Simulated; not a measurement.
Crystal: SnPt.

```
Pt Sn
1.0
     4.10140    0.00000    0.00000
    -2.05070    3.55192    0.00000
     0.00000    0.00000    5.44050
Pt Sn
2 2
Direct
  0.00000 0.00000 0.50000
  0.00000 0.00000 0.00000
  0.66667 0.33333 0.75000
  0.33333 0.66667 0.25000
```

Base run:

* Program: an electronic-structure code
* Functional: r2SCAN
* Potentials or basis: all-electron LAPW, scalar-relativistic
* Cutoff: 262 eV
* Density cutoff: 1050 eV
* Basis error allowed: 0.002 eV/atom
* k mesh: 8 × 8 × 5
* Occupations: fermi-dirac, width 0.05 eV
* Spin: no spin polarisation

Its results: pressure 3.7 GPa.

**Question.** After a change of settings the same cell gave: pressure -1.7 GPa. Which change was it?
A. functional from r2SCAN to PBEsol; potentials or basis from all-electron LAPW, scalar-relativistic to all-electron PAW datasets made for the crystal
B. functional from r2SCAN to LDA
C. functional from r2SCAN to PBEsol
D. functional from r2SCAN to PBEsol; potentials or basis from all-electron LAPW, scalar-relativistic to all-electron LAPW, inner shells corrected to Dirac's equation

**Answer.** B.

Not every run made on this cell is shown here.

Wall-clock times with 4 atoms in the input: PBEsol single point, 22 s; LDA band structure, 31 s; PBEsol band structure (5 runs), 20 to 34 s each; r2SCAN band structure, 35 s. They ran on 2 threads of AMD EPYC 7R13 (Zen 3) or Arm Neoverse V2. This isn't a like-for-like benchmark. The hosts were shared with other jobs. The program was a development build.
